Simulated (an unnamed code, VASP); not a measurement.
# Two plane-wave programs on GaSb

Contents of INCAR:

```
ALGO = Normal
EDIFF = 1E-7
ENCUT = 520
GGA = PS
ISIF = 2
ISMEAR = 0
LASPH = T
LCHARG = F
LREAL = F
LWAVE = F
NBANDS = 16
NELM = 80
PREC = Accurate
SIGMA = 0.1
```

KPOINTS

```
k-points
0
Gamma
  6 6 6
```

Contents of POSCAR:

```
GaSb
1.0
    0.0000000000      2.5853022894      2.5853022894
    2.5853022894      0.0000000000      2.5853022894
    2.5853022894      2.5853022894      0.0000000000
Ga Sb
1 1
Direct
    0.0000000000      0.0000000000      0.0000000000
    0.5000000000      0.5000000000      0.5000000000
```

Input for the unnamed code:

```yaml
crystal:
  lattice:
    - [0.0, 2.5853022894, 2.5853022894]
    - [2.5853022894, 0.0, 2.5853022894]
    - [2.5853022894, 2.5853022894, 0.0]
  atoms:
    - { symbol: Ga, position: [0.0, 0.0, 0.0] }
    - { symbol: Sb, position: [0.5, 0.5, 0.5] }
basis:
  ecutwfc: 420
kpoints:
  mp_grid: { grid: [6, 6, 6] }
hamiltonian:
  xc: pbesol
scf:
  occupations: { method: gaussian, width: 0.1 }
output:
  forces: true
  stress: true
  eigenvalues: true
```

Alike in both runs: task single point; functional PBEsol; k mesh 6 × 6 × 6; occupations gaussian, width 0.1 eV; no spin polarisation.

```csv
,VASP,unnamed code
version,VASP 6.6.1,unnamed code
potentials or method,"VASP PAW PBE potentials, release 64 (Ga_d, Sb)","scalar-relativistic, plane waves, PAW"
plane-wave cutoff (eV),520,420
valence electrons in the cell,18,28
```

The unnamed code gave:

| Property | Result |
| --- | --- |
| gap on the k mesh at the Fermi level (eV) | none |
| pressure (GPa) | 37.8 |

What did VASP give for the same quantities?

gap on the k mesh at the Fermi level (eV): none; pressure (GPa): 38.4.

A gap of «none» marks a metal or a gap that the smearing closes. The two sets of potentials don't hold the same shells in valence.

Caveats: so large a pressure means that the cell lies far from this level's equilibrium, or that cutoff or potentials fall short (VASP); the potentials were made for another functional, which shifts forces and pressure (VASP). Spin-orbit coupling is left out, which matters for the levels of Sb.
